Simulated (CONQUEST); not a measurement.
The system is TePd.

```
CELL_PARAMETERS angstrom
4.15210 0.00000 0.00000
0.00000 5.67190 0.00000
0.00000 0.00000 7.19165
ATOMIC_POSITIONS crystal
Te 0.00000 0.75000 0.33333
Te 0.50000 0.75000 0.83333
Te 0.00000 0.25000 0.66667
Te 0.50000 0.25000 0.16667
Pd 0.00000 0.50000 0.00000
Pd 0.50000 0.50000 0.50000
Pd 0.00000 0.00000 0.00000
Pd 0.50000 0.00000 0.50000
```

- Program: CONQUEST 1.3
- Task: single point
- Functional: PBE
- Potentials or basis: PseudoDojo NC PBE, SZ, grid cutoff 120 Ha
- k mesh: 5 × 4 × 3
- Occupations: fermi-dirac, width 0.05 eV
- Spin: no spin polarisation

On this cell: pressure 20.4 GPa; largest force 0.043 eV/Å; band gap on the k mesh none (metal or under the smearing width).

The same run follows on a disturbed copy (atoms moved at random, drawn with an rms of 0.05 Å):

```
CELL_PARAMETERS angstrom
4.15210 0.00000 0.00000
0.00000 5.67190 0.00000
0.00000 0.00000 7.19165
ATOMIC_POSITIONS crystal
Te 0.00256 0.74893 0.33472
Te 0.50256 0.74893 0.83472
Te 0.49973 0.24351 0.16773
Te 0.99973 0.24351 0.66773
Pd 0.00408 0.50876 0.00764
Pd 0.50408 0.50876 0.50764
Pd 0.01144 0.00052 0.99321
Pd 0.51144 0.00052 0.49321
```

Q: What changes?

A: The energy (extrapolated to zero smearing) moves by +13.4 meV/atom; pressure 20.7 GPa; largest force 0.831 eV/Å; band gap on the k mesh none (metal or under the smearing width).

Forces in eV/Å, atoms in the order of the input:
```
Te   0.190  0.086 -0.047
Te   0.190  0.086 -0.047
Te   0.269  0.511 -0.078
Te   0.269  0.511 -0.078
Pd  -0.125 -0.767 -0.295
Pd  -0.125 -0.767 -0.295
Pd  -0.340  0.164  0.408
Pd  -0.340  0.164  0.408
```

Stress tensor (GPa, compression positive):
```
19.72 -0.05  0.11
-0.05 22.72 -0.03
 0.11 -0.03 19.51
```

Caveats: the atomic basis is small; the box holds several primitive cells, so bands are folded and the points are those of the box's own zone; the basis of atomic orbitals isn't converged, which shifts pressures, moduli and gaps; so large a pressure means that the cell lies far from this level's equilibrium, or that cutoff or potentials fall short (some runs).

Cost: of two timed runs behind this (PBE single point), the shorter took 34 s of wall time and the longer 40 s, on one thread of Intel Xeon Platinum 8488C (Sapphire Rapids). Launch command: `OMP_NUM_THREADS=1 Conquest`. The hosts were shared with other jobs.
